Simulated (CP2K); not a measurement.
Input of a CP2K 2026.2 run:

File hfs2_bands.inp:

```
&GLOBAL
  PROJECT hfs2_bands
  RUN_TYPE ENERGY_FORCE
  PRINT_LEVEL LOW
&END GLOBAL
&FORCE_EVAL
  METHOD QS
  STRESS_TENSOR ANALYTICAL
  &DFT
    BASIS_SET_FILE_NAME BASIS_MOLOPT_UZH
    POTENTIAL_FILE_NAME POTENTIAL_UZH
    &MGRID
      CUTOFF 675
      REL_CUTOFF 60
      NGRIDS 4
    &END MGRID
    &QS
      METHOD GPW
      EPS_DEFAULT 1.0E-10
    &END QS
    &KPOINTS
      SCHEME MONKHORST-PACK 8 8 5
      GAMMA_CENTERED T
      SYMMETRY T
      SYMMETRY_BACKEND SPGLIB
    &END KPOINTS
    &SCF
      SCF_GUESS ATOMIC
      EPS_SCF 1.0E-6
      MAX_SCF 100
      ADDED_MOS 15
      CHOLESKY OFF
      EPS_EIGVAL 1.0E-7
      &DIAGONALIZATION ON
        ALGORITHM STANDARD
      &END DIAGONALIZATION
      &MIXING ON
        METHOD BROYDEN_MIXING
        ALPHA 0.4
        BETA 1.5
        NBUFFER 8
      &END MIXING
      &SMEAR ON
        METHOD FERMI_DIRAC
        ELECTRONIC_TEMPERATURE [K] 580.226
      &END SMEAR
    &END SCF
    &XC
      &XC_FUNCTIONAL
        &MGGA_X_R2SCAN
        &END MGGA_X_R2SCAN
        &MGGA_C_R2SCAN
        &END MGGA_C_R2SCAN
      &END XC_FUNCTIONAL
    &END XC
    &PRINT
      &KPOINTS ON
      &END KPOINTS
      &MULLIKEN ON
      &END MULLIKEN
      &MO ON
        ENERGIES T
        OCCUPATION_NUMBERS T
        &EACH
          QS_SCF 0
        &END EACH
        ADD_LAST NUMERIC
      &END MO
      &LOWDIN ON
      &END LOWDIN
      &HIRSHFELD ON
        SHAPE_FUNCTION DENSITY
      &END HIRSHFELD
      &BAND_STRUCTURE
        FILE_NAME bands.bs
        ADDED_MOS 6
        &KPOINT_SET
          UNITS B_VECTOR
          NPOINTS 10
          SPECIAL_POINT GAMMA 0.00000000 0.00000000 0.00000000
          SPECIAL_POINT M 0.50000000 0.00000000 0.00000000
          SPECIAL_POINT K 0.33333333 0.33333333 0.00000000
          SPECIAL_POINT GAMMA 0.00000000 0.00000000 0.00000000
          SPECIAL_POINT A 0.00000000 0.00000000 0.50000000
          SPECIAL_POINT L 0.50000000 0.00000000 0.50000000
          SPECIAL_POINT H 0.33333333 0.33333333 0.50000000
          SPECIAL_POINT A 0.00000000 0.00000000 0.50000000
        &END KPOINT_SET
        &KPOINT_SET
          UNITS B_VECTOR
          NPOINTS 10
          SPECIAL_POINT L 0.50000000 0.00000000 0.50000000
          SPECIAL_POINT M 0.50000000 0.00000000 0.00000000
        &END KPOINT_SET
        &KPOINT_SET
          UNITS B_VECTOR
          NPOINTS 10
          SPECIAL_POINT K 0.33333333 0.33333333 0.00000000
          SPECIAL_POINT H 0.33333333 0.33333333 0.50000000
        &END KPOINT_SET
      &END BAND_STRUCTURE
    &END PRINT
  &END DFT
  &SUBSYS
    &CELL
      A 3.6396641800 0.0000000000 0.0000000000
      B -1.8198320900 3.1520416411 0.0000000000
      C 0.0000000000 0.0000000000 6.0555624700
      PERIODIC XYZ
    &END CELL
    &COORD
      SCALED
      Hf  0.0000000000 0.0000000000 0.0000000000
      S   0.3333333333 0.6666666667 0.2360479500
      S   0.6666666667 0.3333333333 0.7639520500
    &END COORD
    &KIND Hf
      BASIS_SET TZVP-MOLOPT-SCAN-GTH-q12
      POTENTIAL GTH-SCAN-q12
    &END KIND
    &KIND S
      BASIS_SET TZVP-MOLOPT-SCAN-GTH-q6
      POTENTIAL GTH-SCAN-q6
    &END KIND
    &PRINT
      &ATOMIC_COORDINATES ON
      &END ATOMIC_COORDINATES
      &CELL ON
      &END CELL
      &SYMMETRY ON
      &END SYMMETRY
    &END PRINT
  &END SUBSYS
  &PRINT
    &FORCES ON
    &END FORCES
    &STRESS_TENSOR ON
    &END STRESS_TENSOR
  &END PRINT
&END FORCE_EVAL
```

Potentials or basis: POTENTIAL_UZH Hf GTH-SCAN-q12, S GTH-SCAN-q6; TZVP-MOLOPT-SCAN-GTH basis.

Run with:

```console
$ OMP_NUM_THREADS=1 cp2k.psmp -i hfs2_bands.inp -o hfs2_bands.out
```

(1) Estimate the Hirshfeld charges.

(2) Estimate the Mulliken charges.

## Answers

(1) Hf +0.43; S -0.22 e.

(2) Hf +1.14; S -0.57 e.

Caveat: spin-orbit coupling is left out, which moves the levels of the heavy elements; the basis of atomic orbitals isn't converged, which shifts pressures, moduli and gaps.

**What was measured.**

“Stress-Tuned Optical Transitions in Layered 1T-MX2 (M=Hf, Zr, Sn; X=S, Se) Crystals”, 2022, pmc:9565717 quotes, for a bulk crystal of HfS2: band gap 1.96 eV (indirect).

Measured gap of HfS2: 1.96 eV (indirect; quoted in “Stress-Tuned Optical Transitions in Layered 1T-MX2 (M=Hf, Zr, Sn; X=S, Se) Crystals”, 2022, pmc:9565717). This calculation gives 1.51 eV (-0.45 eV). Spin-orbit coupling on Hf is left out. The value is that of r2SCAN in an atomic basis (POTENTIAL_UZH Hf GTH-SCAN-q12, S GTH-SCAN-q6; TZVP-MOLOPT-SCAN-GTH basis), whose error adds to the functional's,, without temperature or zero-point motion. The cell is a database's relaxed one, not the measured one, which moves gaps too.

Time and hardware: the r2SCAN band structure behind this (3 atoms in its input) took 68 s (wall time) on one thread of Arm Neoverse V2. The host was shared, so the time is rough.
